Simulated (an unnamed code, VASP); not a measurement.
Tl3Cl: VASP beside the unnamed code

```
Tl Cl
1.0
     5.01368    0.00000    0.00000
     0.00000    5.01368    0.00000
     0.00000    0.00000    5.01368
Tl Cl
3 1
Cartesian
  2.5068 2.5068 0.0000
  0.0000 2.5068 2.5068
  2.5068 0.0000 2.5068
  0.0000 0.0000 0.0000
```

The cell comes from a database or a generator and needn't be the stable form of this composition.

Alike in both runs: task single point; functional PBE; k mesh 6 × 6 × 6; occupations gaussian, width 0.02 eV; no spin polarisation.

```csv
,VASP,unnamed code
version,VASP 6.6.1,unnamed code
potentials or method,"VASP PAW PBE potentials, release 54 (Tl_d, Cl)",unnamed-code PAW
plane-wave cutoff (eV),520,420
valence electrons in the cell,46,46
```

```tsv
	VASP	unnamed code	unnamed code less VASP
gap on the k mesh at the Fermi level (eV)	none	none	-
pressure (GPa)	-0.1	-0.1	+0.06
```

A gap of «none» marks a metal or a gap that the smearing closes.

Spin-orbit coupling is left out, which matters for the levels of Tl.

How long it took:

- unnamed code: 2.3 s of wall time on 2 threads of an Intel Xeon Platinum 8223CL (Skylake/Cascade Lake), started by `dft run input.yaml --threads 2 --pin off --max-ram 5632MiB --backend cpu --events-out ev --progress --plain --runs-dir out`.

Each time is that of a single run on a host shared with other jobs, which can slow it. A time includes anything else that the run computed. The unnamed code was a development build. These times show the scale of the cost.
